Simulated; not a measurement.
**CSeN: ab initio molecular dynamics**

These are results of DFT PBEsol, scalar-relativistic, plane waves, PAW, not measurements. The runs took a 420 eV cutoff, a shifted (0.5, 0.5, 0.0 steps) 2×2×1 mesh and Fermi–Dirac smearing (0.17 eV). The mesh is coarse. No spin polarisation.

24 atoms, starting at 1.12 times the perfect crystal's volume (space group P2_12_12_1); Langevin thermostat at 2000 K (friction 0.02 fs⁻¹), fixed cell; 78 steps of 2 fs. The run is short and not equilibrated.

First frame:

```
C Se N
1.0
     5.47583    0.00000    0.00000
     0.00000    6.66371    0.00000
     0.00000    0.00000   15.94031
C Se N
8 8 8
Direct
  0.16205 0.08074 0.00289
  0.21225 0.05402 0.54115
  0.78766 0.46006 0.50117
  0.05461 0.83926 0.71724
  0.73828 0.53166 0.97316
  0.41646 0.13557 0.19929
  0.92251 0.29548 0.76439
  0.61620 0.60288 0.27950
  0.18188 0.31746 0.16453
  0.53041 0.47379 0.88892
  0.81113 0.76456 0.35384
  0.30347 0.67830 0.67261
  0.00678 0.48900 0.41262
  0.92514 0.06616 0.08521
  0.65670 0.16965 0.81908
  0.46064 0.02936 0.61303
  0.31253 0.99608 0.95590
  0.58148 0.10010 0.25065
  0.85484 0.91769 0.73379
  0.53515 0.46542 0.24644
  0.67530 0.45967 0.56395
  0.87874 0.60808 0.01446
  0.10320 0.39102 0.75851
  0.01736 0.03649 0.50105
```

```yaml
Mean_temperature_over_the_second_half: 2121 K
Mean_pressure_over_the_second_half_kinetic_part_included: 1.2 GPa
Mean_potential_energy_above_the_perfect_crystal_relaxed_at_volume_ratio_1;_besides_heat_the_difference_comes_from_the_volume_12_%_larger;_its_own_run_had_another_smearing_without_effect_beside_its_gap: 266 meV/atom
Mean-square_drift_of_C_from_first_to_last_step_mean_shift_of_all_atoms_removed: 0.65 Å²
Mean-square_drift_of_N_from_first_to_last_step_mean_shift_of_all_atoms_removed: 1.85 Å²
Mean-square_drift_of_Se_from_first_to_last_step_mean_shift_of_all_atoms_removed: 0.40 Å²
```

Pair distribution functions g(r), second half of the run, up to half the cell's height:

```tsv
r (Å)	C-N	C-Se	N-N	N-Se
1.05	3.0	0.0	0.0	0.0
1.15	26.5	0.0	0.0	0.0
1.25	12.3	0.0	0.0	0.0
1.35	0.2	0.0	0.0	0.0
1.45	0.0	0.0	0.0	0.0
1.55	0.0	0.1	0.0	0.0
1.65	0.0	0.9	0.0	0.0
1.75	0.0	5.3	0.0	0.0
1.85	0.0	4.1	0.0	0.0
1.95	0.0	3.7	0.0	0.0
2.05	0.0	1.1	0.0	0.0
2.15	0.0	0.4	0.0	0.0
2.25	0.3	0.2	0.0	0.0
2.35	0.1	0.5	0.1	0.5
2.45	0.2	0.0	0.5	0.4
2.55	0.7	0.0	0.3	0.8
2.65	0.6	0.1	0.2	1.3
```

Along the run (potential energy from its first value; pressure with the kinetic part):

| t (fs) | T (K) | ΔE_pot (meV/atom) | P (GPa) |
| --- | --- | --- | --- |
| 0.0 | 1917 | 0.0 | -1.8 |
| 6.0 | 1603 | 34.6 | -0.7 |
| 12.0 | 1763 | 30.0 | 2.5 |
| 18.0 | 1592 | 57.5 | -0.2 |
| 24.0 | 1562 | 53.8 | 3.5 |
| 30.0 | 1923 | 24.0 | -0.5 |
| 36.0 | 2196 | 8.3 | -1.8 |
| 42.0 | 2090 | 53.3 | 0.0 |
| 48.0 | 1950 | 104.0 | -3.0 |
| 54.0 | 1848 | 91.1 | -1.5 |
| 60.0 | 1926 | 73.4 | -1.2 |
| 66.0 | 1697 | 77.5 | -1.9 |
| 72.0 | 1857 | 61.6 | 1.0 |
| 78.0 | 1981 | 45.1 | 0.8 |
| 84.0 | 2406 | 18.6 | 1.6 |
| 90.0 | 2275 | 83.2 | 3.4 |
| 96.0 | 1716 | 117.3 | 4.7 |
| 102.0 | 2103 | 125.8 | 3.0 |
| 108.0 | 1985 | 117.3 | 0.6 |
| 114.0 | 2279 | 107.5 | 1.4 |
| 120.0 | 2089 | 127.6 | -1.2 |
| 126.0 | 2044 | 160.4 | -1.0 |
| 132.0 | 2157 | 116.5 | 0.3 |
| 138.0 | 2193 | 124.8 | -0.8 |
| 144.0 | 1790 | 159.6 | 0.8 |
| 150.0 | 1963 | 153.4 | 1.9 |
| 156.0 | 2062 | 105.0 | 0.5 |

Cost: 1 run of about 31 core-minutes (earlier runs that led there not counted), on Arm Neoverse V1 (shared hosts).